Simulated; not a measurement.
The system is BaMn2Sb2.

```
CELL_PARAMETERS angstrom
-2.26515 2.26515 6.47191
2.26515 -2.26515 6.47191
2.26515 2.26515 -6.47191
ATOMIC_POSITIONS crystal
Ba 0.00000 0.00000 0.00000
Sb 0.36377 0.36377 0.00000
Sb 0.63623 0.63623 0.00000
Mn 0.25000 0.75000 0.50000
Mn 0.75000 0.25000 0.50000
```

The cell is a database's computed one.

Alike in all runs: program unnamed; functional PBE; potentials or basis built-in PAW; cutoff 420 eV (not typed: the program's choice for these potentials); k mesh 7 × 7 × 7; occupations fermi-dirac, width 0.05 eV.

Only the start or the spin constraint differs. Which run ends lowest in energy?
A. collinear spin, ferromagnetic start of up to 3 μB; fixed moment 6
B. collinear spin, program default start; fixed moment 0
C. collinear spin, ferromagnetic start of up to 1 μB; fixed moment 2
D. collinear spin, ferromagnetic start of up to 5 μB; fixed moment 10
E. collinear spin, ferromagnetic start of up to 4 μB; fixed moment 8
F. collinear spin, ferromagnetic start of up to 2 μB; fixed moment 4

E.

```csv
start,free energy over the lowest (meV/atom),net moment (μB),site or absolute moments (μB),gap
"collinear spin, program default start; fixed moment 0",379.4,0.00,-,-
"collinear spin, ferromagnetic start of up to 2 μB; fixed moment 4",155.5,4.00,Ba -0.08; Sb -0.12; Mn +2.28,-
"collinear spin, ferromagnetic start of up to 8 μB; fixed moment 16",2597.0,16.00,Ba +0.70; Sb +0.64; Mn +4.75,-
"collinear spin, ferromagnetic start of up to 6 μB; fixed moment 12",777.0,12.00,Ba +0.37; Sb +0.26; Mn +4.36,-
"collinear spin, ferromagnetic start of up to 5 μB; fixed moment 10",160.6,10.00,Ba +0.18; Sb +0.09; Mn +4.13,-
"collinear spin, ferromagnetic start of up to 3 μB; fixed moment 6",44.0,6.00,Ba -0.05; Sb -0.11; Mn +3.14,-
"collinear spin, ferromagnetic start of up to 4 μB; fixed moment 8",0.0,8.00,Ba +0.07; Sb -0.04; Mn +3.68,-
"collinear spin, ferromagnetic start of up to 1 μB; fixed moment 2",284.2,2.00,Ba -0.08; Sb -0.10; Mn +1.31,-
```

All polarised runs hold their moment fixed, so the table maps the energy against it. A still lower state may exist.

Caveats: the total moment is fixed, so each spin has its own Fermi level; forces of over 1 eV/Å show positions far from the minimum, so gaps and moduli don't describe the material at rest (some runs).

Run times: 8 timed runs behind this (PBE single point; inputs of 5 atoms) needed 8.3 to 34 s of wall time each (median 22 s), on 2 threads of Arm Neoverse V2. Launch command: `dft run input.yaml --threads 2 --pin off --max-ram 5632MiB --backend cpu --events-out ev --progress --plain --runs-dir out`. The hosts were shared, so the times are rough. The program was a development build.
